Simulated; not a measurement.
**All-electron card of MoSe$_{2}$**

```
Mo Se
1.0
     1.64600    0.95032    6.46400
    -1.64600    0.95032    6.46400
     0.00000   -1.90064    6.46400
Mo Se
1 2
Direct
  0.66670 0.66670 0.66670
  0.25037 0.25037 0.25037
  0.41670 0.41670 0.41670
```

Atom numbers follow the list: Mo1, Se2, Se3.

The geometry is COD entry 1528933, unchecked; take it as a test cell.

Methods: DFT, PBEsol, all-electron LAPW, scalar-relativistic; DFT, PBEsol, PAW with the program's default frozen-core files, scalar-relativistic.

For LAPW: a Γ-centred 14×14×14 k mesh, Fermi–Dirac smearing of 0.08 eV, basis error target 0.5 meV/atom, no spin polarisation. PAW takes a cutoff of 420 eV at this cell (files made with PBE, cores remade for this functional). The runs share mesh, smearing and spin set-up. Values come from LAPW unless marked.

```yaml
Löwdin_charges_with_0.17_e_of_the_cell_spilling_out_of_the_atomic_basis_so_their_sizes_and_signs_hang_on_that_basis: Mo1 0.18, Se2 -0.01, Se3 0.00 e
Volume_per_atom: 20.22 Å³
```

**Question.** Predict this quantity. Largest force.

**Answer.** 0.813 eV/Å on Se2.

**Question.** Predict this quantity. Stress xx, yy, zz (compression positive).

**Answer.** 1.10, 1.10, 6.48 GPa.

**Question.** Band gap: what does the calculation give?

**Answer.** 0.86 eV, indirect from T (-0.5, -0.5, -0.5) to the line H0 (-0.181, 0.181, -0.5)–L (0, 0, -0.5).

**Question.** Smallest direct gap on the path: what does the calculation give?

**Answer.** 1.44 eV.

**Question.** Predict this quantity. Bader charges (from the PAW run).

**Answer.** Mo1 +0.95, Se2 -0.47, Se3 -0.47 e.

**Question.** Pressure at this cell: what does the calculation give?

**Answer.** 2.89 GPa.

Of two timed runs behind this (inputs of 3 atoms), the shorter took 2.1 min of wall time and the longer 11 min, on one thread of Arm Neoverse V1. Launch command: `dft run input.yaml --threads 1 --pin off --max-ram 4096MiB --backend cpu --events-out ev --progress --plain --runs-dir out`. The hosts were shared, so the times are rough. The program was a development build.
